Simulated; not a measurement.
**Hg₂Sb₂O₇ — Sb-123 nuclear quadrupole resonance**

Cell: a computed structure from the Materials Project (it need not be an observed phase), taken as it stands.

Space group Fd-3m:1 (No. 227); a = 10.4066 Å.

```
site  Wyckoff  site symmetry       x       y       z
  Hg      16c           .-3m  0.6250  0.6250  0.1250
  Sb      16d           .-3m  0.3750  0.1250  0.8750
  O9      48f           2.mm  0.5000  0.5000  0.3051
 O17       8a           -43m  0.5000  0.5000  0.0000
```

One atom of each set is listed; the run and its k-mesh use a cell of 22 atoms with edges of 7.36, 7.36, 7.36 Å.

Method: Kohn–Sham DFT, PBE, plane waves and PAW, scalar-relativistic, 420 eV cutoff, Γ-centred 6×6×6 k-points, Fermi–Dirac smearing 0.05 eV.

Sb-123: I = 7/2, Q = -692.0 mb (year-2017 value). Static lattice, zero field.

**Question.** At which frequencies do the Sb-123 NQR lines lie?

**Answer.** For I = 7/2 and η = 0 the lines are |C_Q|/14 times 1, 2 and 3; η shifts the lowest up most.

| site | atoms | V_zz (10²¹ V/m²) | C_Q (MHz) | η | line frequencies (MHz) |
| --- | --- | --- | --- | --- | --- |
| Sb | 4 | -2.88 | 48.1 | 0.00 | 3.44, 6.88, 10.3 |

**Question.** And for ¹²¹Sb (I = 5/2, Q = -543.0 mb) on Sb?

**Answer.** C_Q scales with Q to 37.8 MHz, with lines at 5.67, 11.3 MHz.

An axis of threefold or higher order runs through Sb, so V_zz lies along it and η is zero.

At this cell the PBE pressure is 7 GPa, so with PBE the cell would grow if it were relaxed. The entry's cell may itself be off. The largest force is 0.3 eV/Å, so the atoms aren't at the calculated equilibrium and relaxing them would move these values. With no gap above 0.1 eV, as in a metal, the gradients can converge slowly in k. Without spin–orbit coupling (the program notes it for Sb) the gradients can shift by some per cent, and by up to a factor of two, as the program warns. With these PAW files V_zz is typically within 2 to 3 % of all-electron values, but misses above 10 % occur on Sb. Semilocal functionals make gaps too small and can close them, so the real compound need not be a metal.

Time and hardware: the run behind this (22 atoms in its input) took 69 s of wall time on one thread of Arm Neoverse V1. The command was `dft run input.yaml --threads 1 --pin off --max-ram 2560MiB --backend cpu --events-out ev --progress --plain --runs-dir out`. The host was shared, so the time is rough. The program was a development build.
